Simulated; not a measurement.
Here are 2 structures of ZnF2, each relaxed with r2SCAN. Computed values for non-magnetic cells; some structures come from databases, others from prototypes and may be hypothetical.

- fluorite: it is cubic, Fm-3m (No. 225); a = 4.985 Å in the conventional setting, 10.33 Å³ an atom. Zn is surrounded by 8 F at 2.16 Å; F is surrounded by 4 Zn at 2.16 Å.
- rutile: the symmetry is P4_2/mnm (No. 136, tetragonal); conventional cell a = 4.703 Å, c = 3.127 Å, 11.53 Å³ an atom. Zn is surrounded by 6 F at 2.02–2.04 Å; F is surrounded by 3 Zn at 2.02–2.04 Å.

Question: Which is lowest in energy with r2SCAN, and by how much?

Answer: Among these cells the lowest with r2SCAN is rutile, 128 meV an atom below the next, fluorite. Other structures, not computed here, could lie lower.

Question: Does the order change among the functionals that relaxed these cells?

Answer: Not for the lowest cell. PBEsol, LDA, PBE agree on the lowest cell. PBEsol: fluorite 123, rutile 0 meV an atom. LDA: fluorite 107, rutile 0 meV an atom.

Question: What gaps does HSE06 give on these cells?

Answer: fluorite: 5.91 i (W → Γ); rutile: 6.16 i (R → Γ) (eV; d direct, i indirect).

Question: What gaps does PBE give on these cells?

Answer: fluorite: 3.56 i (W → Γ); rutile: 3.58 d (Γ) (eV; d direct, i indirect).

The meshes of the hybrids are coarse, so their gaps aren't converged to the digits shown.

Timing: 22 timed runs behind this (inputs of 3 to 6 atoms) took 0.85 to 69 s of wall time each (median 13 s), on 2 to 4 threads of various AMD EPYC and Arm Neoverse processors. For example: r2SCAN single point (2 runs), 1.8 to 5.2 s each; HSE06 single point (2 runs), 33 to 69 s each. This isn't a like-for-like benchmark. The hosts were shared, so the times are rough. The program was a development build.
